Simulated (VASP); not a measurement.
# BeTe: X-ray absorption by the Bethe-Salpeter equation

BeTe, F-43m (no. 216), 2 atoms in the cell. PBE, G0W0 and BSE for core excitations; PAW potentials Te_GW, Be_GW (PBE set).

GW step before the BSE: G0W0; Absorption edge: Be K.

## Input

INCAR.step1:
```
  PREC = Accurate
  ENCUT = 250
  ISMEAR = 0
  SIGMA = 0.02
  EDIFF = 1E-8
  LASPH = T
  KPAR = 4
  LWAVE = T
  LCHARG = F
```

INCAR.step2, as INCAR.step1 but for:
```
- EDIFF = 1E-8
+ EDIFF = 1E-7
+ ALGO = Exact
+ NELM = 1
+ LOPTICS = T
+ ISTART = 1
+ NBANDS = 64
+ NEDOS = 2000
```

INCAR.step3:
```
  PREC = Accurate
  ENCUT = 250
  ISMEAR = 0
  SIGMA = 0.02
  LASPH = T
  KPAR = 4
  LWAVE = T
  LCHARG = F
  ALGO = EVGW0
  NELMGW = 1
  ISTART = 1
  NBANDS = 64
  ENCUTGW = 120
  NOMEGA = 96
  OMEGAMAX = 30
  NBANDSGW = 36
  PRECFOCK = Fast
```

INCAR.step4:
```
  PREC = Accurate
  ENCUT = 250
  ISMEAR = 0
  SIGMA = 0.02
  LASPH = T
  KPAR = 4
  LWAVE = F
  LCHARG = F
  ALGO = BSE
  NBANDS = 64
  NBANDSO = 0
  NBANDSV = 24
  IBSE = 3
  ENCUTGW = 120
  PRECFOCK = Fast
  ANTIRES = 0
  CSHIFT = 0.4
  NOMEGA = 12000
  ISTART = 1
  BSEPREC = High
  ICORELEVEL = 2
  CLNT = 2
  CLN = 1
  CLL = 0
  CH_AMPLIFICATION = 1000
```

KPOINTS:
```
k-points
0
Gamma
  4 4 4
```

POSCAR:
```
BeTe
1.0
    0.0000000000      2.7700000000      2.7700000000
    2.7700000000      0.0000000000      2.7700000000
    2.7700000000      2.7700000000      0.0000000000
Te Be
1 1
Direct
    0.7500000000      0.7500000000      0.7500000000
    0.0000000000      0.0000000000      0.0000000000
```

Commands (each step's output is kept before the next begins):
```
cat potpaw_PBE.64/Te_GW/POTCAR potpaw_PBE.64/Be_GW/POTCAR > POTCAR
cp INCAR.step1 INCAR
mpirun -np 4 vasp_std > vasp.out
cp INCAR.step2 INCAR
mpirun -np 4 vasp_std > vasp.out
cp INCAR.step3 INCAR
mpirun -np 4 vasp_std > vasp.out
cp INCAR.step4 INCAR
mpirun -np 4 vasp_std > vasp.out
```

## Result

- Half height of the rise, from the highest peak (eV): -0.7

Absorption at the Be K edge:

| Energy from the highest peak (eV) | Share of the highest value |
|---|---|
| -5 | 0.01 |
| -4 | 0.02 |
| -3 | 0.04 |
| -2 | 0.07 |
| -1 | 0.29 |
| 0 | 1.00 |
| 1 | 0.64 |
| 2 | 0.68 |
| 3 | 0.56 |
| 4 | 0.32 |
| 5 | 0.17 |
| 6 | 0.10 |
| 7 | 0.30 |
| 8 | 0.42 |
| 9 | 0.22 |
| 10 | 0.19 |
| 11 | 0.11 |
| 12 | 0.06 |
| 13 | 0.05 |
| 14 | 0.06 |
| 15 | 0.15 |
| 16 | 0.27 |

Limits: Core levels come from the potentials, so the edge's absolute position isn't predicted. The mesh is small, so the fine structure isn't converged.

VASP 6.6.1 took 23 s on 4 cores (Intel Xeon 6975P-C (Granite Rapids)), a shared host.
